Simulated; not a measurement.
**BiPt under changes of volume**

One of the cells (22.131 Å³/atom); the others are scaled copies at fixed shape and fractional positions:

```
Bi Pt
1.0
     4.31500    0.00000    0.00000
    -2.15750    3.73690    0.00000
     0.00000    0.00000    5.49000
Bi Pt
2 2
Direct
  0.66667 0.33333 0.75000
  0.33333 0.66667 0.25000
  0.00000 0.00000 0.50000
  0.00000 0.00000 0.00000
```

```yaml
Program: an electronic-structure code
Functional: PBEsol
Potentials_or_basis: all-electron LAPW, scalar-relativistic
Cutoff: 277 eV (chosen from the basis error)
Basis_error_allowed: 0.001 eV/atom
k_mesh: 7 × 7 × 5
Occupations: fermi-dirac, width 0.05 eV
Spin: no spin polarisation
```

```tsv
volume (Å³/atom)	energy over the lowest point (meV/atom)	pressure (GPa)
20.803	64.36	12.6
21.246	34.80	8.9
21.689	?	?
22.131	3.64	2.6
22.574	0.00	0.0
23.016	3.13	-2.3
23.459	12.29	-4.3
```

Question: What does the run at 21.689 Å³/atom give?

Answer: Energy over the lowest point 14.93 meV/atom; pressure 5.6 GPa.

Worked out: A Birch-Murnaghan fit of order 3 (a polynomial in V^(-2/3)) to the other rows has its minimum at 22.58 Å³/atom with B0 = V·E''(V) = 125 GPa and B' = 5.0 at fixed shape and positions, which overstates the stiffness. It gives 14.91 meV/atom at 21.689 Å³/atom, against the run's 14.93, and -dE/dV = 5.6 GPa, against 5.6.

Energies are extrapolated to zero smearing.

The runs don't all hold the same shells in valence.

Timing: 7 timed runs behind this (PBEsol single point; inputs of 4 atoms) took 23 to 30 s of wall time each (median 24 s), on 2 threads of Arm Neoverse V2. Launch command: `dft run input.yaml --threads 2 --pin off --max-ram 8192MiB --backend cpu --events-out ev --progress --plain --runs-dir out`. The hosts were shared, and the program was a development build.
